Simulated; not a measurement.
# TiGa₂₆P₂₇: course of a relaxation

All numbers below come from DFT PBE, scalar-relativistic, plane waves, PAW. Settings: 420 eV cutoff, 2×2×2 k-mesh, Gaussian smearing of 0.01 eV, collinear spin.

What was changed: Ti on a Ga site (Wyckoff letter a), charge +0, atoms relaxed at the host's cell.

In a supercell of 54 atoms the defect feels its periodic images, and the cell reads as a metal on the mesh, so a level in the gap can't be told from a carrier in the bands.

Command:

```bash
dft run input.yaml --threads 8 --pin off --max-ram 20480MiB --backend cpu --events-out ev --progress --plain --runs-dir out
```

Input:

```yaml
crystal:
  lattice:
    - [0.0, 8.2576754313, -8.2576754313]
    - [8.2576754313, 8.2576754313, 0.0]
    - [8.2576754313, 0.0, -8.2576754313]
  atoms:
    - { symbol: Ti, position: [0.3200602955, 0.6711103277, 0.670186187], spin: 2.0 }
    - { symbol: Ga, position: [0.3333333333, 1.0, 0.6666666667] }
    - { symbol: Ga, position: [0.3333333333, 0.3333333333, 0.6666666667] }
    - { symbol: Ga, position: [0.0, 0.6666666667, 0.6666666667] }
    - { symbol: Ga, position: [0.0, 0.0, 0.6666666667] }
    - { symbol: Ga, position: [0.0, 0.3333333333, 0.6666666667] }
    - { symbol: Ga, position: [0.6666666667, 0.6666666667, 0.6666666667] }
    - { symbol: Ga, position: [0.6666666667, 0.0, 0.6666666667] }
    - { symbol: Ga, position: [0.6666666667, 0.3333333333, 0.6666666667] }
    - { symbol: Ga, position: [0.3333333333, 0.6666666667, 0.3333333333] }
    - { symbol: Ga, position: [0.3333333333, 0.0, 0.3333333333] }
    - { symbol: Ga, position: [0.3333333333, 0.3333333333, 0.3333333333] }
    - { symbol: Ga, position: [0.0, 0.6666666667, 0.3333333333] }
    - { symbol: Ga, position: [0.0, 0.0, 0.3333333333] }
    - { symbol: Ga, position: [0.0, 0.3333333333, 0.3333333333] }
    - { symbol: Ga, position: [0.6666666667, 0.6666666667, 0.3333333333] }
    - { symbol: Ga, position: [0.6666666667, 0.0, 0.3333333333] }
    - { symbol: Ga, position: [0.6666666667, 0.3333333333, 0.3333333333] }
    - { symbol: Ga, position: [0.3333333333, 0.6666666667, 1.0] }
    - { symbol: Ga, position: [0.3333333333, 0.0, 1.0] }
    - { symbol: Ga, position: [0.3333333333, 0.3333333333, 1.0] }
    - { symbol: Ga, position: [0.0, 0.6666666667, 1.0] }
    - { symbol: Ga, position: [0.0, 0.0, 1.0] }
    - { symbol: Ga, position: [0.0, 0.3333333333, 1.0] }
    - { symbol: Ga, position: [0.6666666667, 0.6666666667, 1.0] }
    - { symbol: Ga, position: [0.6666666667, 0.0, 1.0] }
    - { symbol: Ga, position: [0.6666666667, 0.3333333333, 1.0] }
    - { symbol: P, position: [0.411591929, 0.7501235194, 0.4199798468] }
    - { symbol: P, position: [0.4166666667, 0.0833333333, 0.4166666667] }
    - { symbol: P, position: [0.4166666667, 0.4166666667, 0.4166666667] }
    - { symbol: P, position: [0.0833333333, 0.75, 0.4166666667] }
    - { symbol: P, position: [0.0833333333, 0.0833333333, 0.4166666667] }
    - { symbol: P, position: [0.0833333333, 0.4166666667, 0.4166666667] }
    - { symbol: P, position: [0.75, 0.75, 0.4166666667] }
    - { symbol: P, position: [0.75, 0.0833333333, 0.4166666667] }
    - { symbol: P, position: [0.75, 0.4166666667, 0.4166666667] }
    - { symbol: P, position: [0.4166666667, 0.75, 0.0833333333] }
    - { symbol: P, position: [0.4166666667, 0.0833333333, 0.0833333333] }
    - { symbol: P, position: [0.4166666667, 0.4166666667, 0.0833333333] }
    - { symbol: P, position: [0.0833333333, 0.75, 0.0833333333] }
    - { symbol: P, position: [0.0833333333, 0.0833333333, 0.0833333333] }
    - { symbol: P, position: [0.0833333333, 0.4166666667, 0.0833333333] }
    - { symbol: P, position: [0.75, 0.75, 0.0833333333] }
    - { symbol: P, position: [0.75, 0.0833333333, 0.0833333333] }
    - { symbol: P, position: [0.75, 0.4166666667, 0.0833333333] }
    - { symbol: P, position: [0.4023450843, 0.7599778206, 0.7608887253] }
    - { symbol: P, position: [0.4166666667, 0.0833333333, 0.75] }
    - { symbol: P, position: [0.4191430069, 0.4133167561, 0.7533871637] }
    - { symbol: P, position: [0.0978238513, 0.7409817933, 0.7466607172] }
    - { symbol: P, position: [0.0833333333, 0.0833333333, 0.75] }
    - { symbol: P, position: [0.0833333333, 0.4166666667, 0.75] }
    - { symbol: P, position: [0.75, 0.75, 0.75] }
    - { symbol: P, position: [0.75, 0.0833333333, 0.75] }
    - { symbol: P, position: [0.75, 0.4166666667, 0.75] }
  host:
    lattice:
      - [0.0, 2.7525584771, 2.7525584771]
      - [2.7525584771, 0.0, 2.7525584771]
      - [2.7525584771, 2.7525584771, 0.0]
    atoms:
      - { symbol: Ga, position: [0.0, 0.0, 0.0] }
      - { symbol: P, position: [0.75, 0.75, 0.75] }
basis:
  ecutwfc: 420
  xc_grid: 2
kpoints:
  mp_grid: { grid: [2, 2, 2], shift: [0.0, 0.0, 0.0] }
hamiltonian:
  xc: pbe
scf:
  occupations: { method: gaussian, width: 0.01 }
output:
  forces: true
  stress: false
  eigenvalues: true
  populations: true
  charged_corrections:
    defect_position: [0.33333333, 0.66666667, 0.66666667]
    epsilon: [[12.8536, 0.0, 0.0], [0.0, 12.8536, 0.0], [0.0, 0.0, 12.8536]]
  write_density: true
  write_potential: true
  elf: true
  volumetric_format: npy
magnetization:
  spin_polarized: true
relax:
  adjacent_minimum: "off"
  f_tol: 0.025
  max_steps: 45
```

F is the free energy.

Steps:

```csv
step,F − F(1) (eV),largest force component (eV/Å)
1,0.0000,3.046
2,-0.6654,0.656
3,-0.7336,0.044
4,-0.7342,0.005
```

Relaxed structure:

```
CELL_PARAMETERS angstrom
0.00000 8.25768 -8.25768
8.25768 8.25768 0.00000
8.25768 0.00000 -8.25768
ATOMIC_POSITIONS crystal
Ti 0.33336 0.66654 0.66679
Ga 0.33283 0.00105 0.66677
Ga 0.33276 0.33274 0.66683
Ga 0.99864 0.66680 0.66687
Ga 0.99878 0.00111 0.66683
Ga 0.99983 0.33330 0.66703
Ga 0.66756 0.66652 0.66706
Ga 0.66644 0.00020 0.66662
Ga 0.66758 0.33226 0.66707
Ga 0.33274 0.66681 0.33264
Ga 0.33280 0.00138 0.33251
Ga 0.33304 0.33334 0.33388
Ga 0.99955 0.66675 0.33366
Ga 0.99966 0.00008 0.33364
Ga 0.99955 0.33355 0.33366
Ga 0.66744 0.66655 0.33293
Ga 0.66629 0.99999 0.33369
Ga 0.66628 0.33347 0.33372
Ga 0.33306 0.66652 0.00158
Ga 0.33270 0.00016 0.00037
Ga 0.33306 0.33225 0.00164
Ga 0.99919 0.66646 0.00138
Ga 0.99977 0.99998 0.00025
Ga 0.99974 0.33344 0.00028
Ga 0.66653 0.66638 0.00045
Ga 0.66656 0.00011 0.00041
Ga 0.66636 0.33337 0.00034
P 0.41704 0.75151 0.41354
P 0.41636 0.08344 0.41690
P 0.41635 0.41680 0.41697
P 0.08278 0.75014 0.41686
P 0.08282 0.08370 0.41681
P 0.08301 0.41674 0.41702
P 0.74969 0.75006 0.41704
P 0.74967 0.08348 0.41681
P 0.74967 0.41669 0.41705
P 0.41656 0.75018 0.08354
P 0.41659 0.08317 0.08346
P 0.41641 0.41651 0.08403
P 0.08305 0.75005 0.08376
P 0.08288 0.08346 0.08366
P 0.08305 0.41659 0.08376
P 0.74976 0.75009 0.08352
P 0.74979 0.08338 0.08371
P 0.74976 0.41657 0.08373
P 0.41764 0.75065 0.75168
P 0.41643 0.08332 0.75033
P 0.41766 0.41328 0.75178
P 0.08010 0.75120 0.75093
P 0.08297 0.08341 0.75033
P 0.08292 0.41678 0.75035
P 0.74957 0.75021 0.75047
P 0.74966 0.08314 0.75044
P 0.75001 0.41652 0.75039
```

The run converged. Time: 3.3 min on 8 threads of AMD EPYC 9R45 96-Core Processor (Zen 5), with other jobs on the host, peak memory 13 GiB.